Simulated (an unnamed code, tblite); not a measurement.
# FeAsS with GFN1-xTB from a Python script

These are simulated results from tblite 0.8.0, not measurements. The cell began as a database structure and was relaxed with r2SCAN in plane waves (unnamed code). It may be hypothetical. All runs are without spin polarisation, and a magnetic state may lie lower.

The symmetry is P2_1/c (No. 14, monoclinic); conventional cell a = 5.697 Å, b = 5.643 Å, c = 5.715 Å, β = 111.7°, 14.22 Å³ an atom. Fe is surrounded by 3 S at 2.18–2.21 Å and 3 As at 2.37–2.40 Å; As is surrounded by 1 S at 2.37 Å and 3 Fe at 2.37–2.40 Å; S is surrounded by 3 Fe at 2.18–2.21 Å and 1 As at 2.37 Å.

tblite solves periodic systems at the zone centre alone, so the script builds a cluster of 2×2×2 conventional cells (96 atoms), which folds in a coarse mesh of k points.

Input script:

```python
import json
from ase import Atoms
from ase.build import make_supercell
from ase.units import Bohr, GPa, Hartree
from tblite.interface import Calculator

atoms = Atoms(['Fe', 'Fe', 'Fe', 'Fe', 'As', 'As', 'As', 'As', 'S', 'S', 'S', 'S'],
              cell=[[5.69728465, 0.0, -0.00229882], [0.0, 5.64298504, 0.0], [-2.11290228, 0.0, 5.30990215]],
              scaled_positions=[[0.712634576, 0.508687307, 0.20375586], [0.287365424, 0.491312693, 0.79624414], [0.287365424, 0.008687307, 0.29624414], [0.712634576, 0.991312693, 0.70375586], [0.147249189, 0.630411074, 0.37122248], [0.852750811, 0.130411074, 0.12877752], [0.147249189, 0.869588926, 0.87122248], [0.852750811, 0.369588926, 0.62877752], [0.347698644, 0.130324569, 0.677640897], [0.652301356, 0.630324569, 0.822359103], [0.347698644, 0.369675431, 0.177640897], [0.652301356, 0.869675431, 0.322359103]],
              pbc=True)
cluster = make_supercell(atoms, [[2, 0, 0], [0, 2, 0], [0, 0, 2]])
calc = Calculator('GFN1-xTB', cluster.numbers, cluster.positions / Bohr, lattice=cluster.cell[:] / Bohr, periodic=cluster.pbc)
calc.set('temperature', 0.02 / Hartree)
calc.set('max-iter', 150)
res = calc.singlepoint()
levels = res.get('orbital-energies') * Hartree
nv = round(res.get('orbital-occupations').sum() / 2)
cells = len(cluster) // len(atoms)
out = {'energy_per_cell': res.get('energy') * Hartree / cells, 'homo': levels[nv - 1], 'lumo': levels[nv],
       'stress': (-res.get('virial') * Hartree / cluster.get_volume() / GPa).tolist(), 'charges': res.get('charges')[:len(atoms)].tolist(), 'electrons': 2 * nv / cells}
json.dump(out, open('results.json', 'w'))
for key, value in out.items():
    print(key, value)
```

Command: `python run.py`.

The log:

```
------------------------------------------------------------
  cycle        total energy    energy error   density error
------------------------------------------------------------
      1     -253.6433993803  -2.5339274E+02   1.0928821E+00
      2      620.7584299921   8.7440183E+02   3.0683018E+00
      3     -17.53998434725  -6.3829841E+02   1.5906547E+00
      4     -163.7507802118  -1.4621080E+02   1.0352335E+00
      5     -295.9761175326  -1.3222534E+02   3.4885536E-01
      6     -293.9028762546   2.0732413E+00   2.9482249E-01
      7     -294.6083872505  -7.0551100E-01   2.0327737E-01
      8     -296.0752255330  -1.4668383E+00   1.7376385E-01
      9     -295.8309940553   2.4423148E-01   1.6504159E-01
     10     -296.1875246416  -3.5653059E-01   1.5179566E-01
     11     -296.0637855051   1.2373914E-01   1.4750838E-01
     12     -296.1323696546  -6.8584150E-02   8.5464956E-02
     13     -296.1920903786  -5.9720724E-02   7.1214984E-02
     14     -296.2679981449  -7.5907766E-02   5.4216930E-02
     15     -296.1756252007   9.2372944E-02   4.7427379E-02
     16     -296.3002342902  -1.2460909E-01   1.9095533E-02
     17     -296.3073169620  -7.0826717E-03   1.6601942E-02
     18     -296.3098717167  -2.5547547E-03   1.2980098E-02
     19     -296.3088457549   1.0259618E-03   1.1754524E-02
     20     -296.3132544608  -4.4087059E-03   8.8589026E-03
     21     -296.3132141401   4.0320733E-05   8.0323114E-03
     22     -296.3164002160  -3.1860760E-03   4.5936571E-03
     23     -296.3165040711  -1.0385511E-04   3.9863390E-03
     24     -296.3169353351  -4.3126393E-04   3.1364474E-03
     25     -296.3170038064  -6.8471297E-05   2.1902373E-03
     26     -296.3174466125  -4.4280614E-04   7.5833063E-04
     27     -296.3174266897   1.9922832E-05   7.8292044E-04
     28     -296.3174910071  -6.4317390E-05   3.4339548E-04
     29     -296.3174942000  -3.1929622E-06   3.1205112E-04
     30     -296.3174999920  -5.7919897E-06   2.3262214E-04
     31     -296.3175016094  -1.6173910E-06   2.0770313E-04
     32     -296.3175040636  -2.4542031E-06   1.4793073E-04
     33     -296.3175050036  -9.4001109E-07   1.1455020E-04
     34     -296.3175056325  -6.2891667E-07   9.0379409E-05
     35     -296.3175062970  -6.6444477E-07   4.6573300E-05
     36     -296.3175064333  -1.3630461E-07   2.7004176E-05
     37     -296.3175065143  -8.0960319E-08   1.0367566E-05
------------------------------------------------------------

energy_per_cell -1007.9012569421544
homo -9.179147865002179
lumo -8.84572358579861
stress [[-8.601720247627815, 4.91941301709084e-08, -2.6671721877322274], [4.919412988566543e-08, -7.846323789828995, 3.8666531357325705e-06], [-2.667172187732227, 3.866653135579284e-06, -11.549775152434746]]
charges [-0.13511994427138707, -0.1351303147840437, -0.13507900717792642, -0.13505956223190152, 0.16525398782533882, 0.16523924050510036, 0.1652493531565719, 0.1652479274370835, -0.030152946963363098, -0.03015025094135473, -0.030151406565200434, -0.030152618691457307]
electrons 76.0
```

The cycle table is in hartree for the whole cluster, and the lines after it are in eV (the energy for one cell). The printed stress is in GPa and positive in compression, and the pressure is its mean diagonal.

GFN1-xTB gives a gap of 0.33 eV. On the same cell, plane-wave PBE (unnamed code, 6×4×6 k points and the special points) gives a gap of 0.71 eV and r2SCAN a gap of 0.83 eV; on shared hosts these took about 78 and 150 core-seconds on the 12-atom cell. Semilocal gaps usually lie below measured ones. xTB was fitted to molecules, so gaps, charges and pressures of solids can be far off, and the gap also depends on the size of the cluster.

The same script was run on cells scaled at fixed shape and fractional coordinates:

| volume (Å³/atom) | energy (meV/atom) | pressure (GPa, positive in compression) | gap (eV) |
| --- | --- | --- | --- |
| 12.52 | -6.6 | 10.92 | 0.33 |
| 13.37 | -29.9 | -1.32 | 0.34 |
| 14.22 | 0.0 | -9.33 | 0.33 |
| 15.08 | 64.8 | -14.65 | 0.30 |
| 15.93 | 153.0 | -18.22 | 0.27 |

A Birch-Murnaghan fit puts the minimum at 13.26 Å³/atom, 6.8 % below the given cell, with a bulk modulus of 160 GPa at fixed shape.

xTB was fitted mostly to molecules, and a small cluster samples few k points, so gaps, pressures and kinks along a curve can be far from a solid's.

The runs are scalar-relativistic, without spin-orbit coupling.
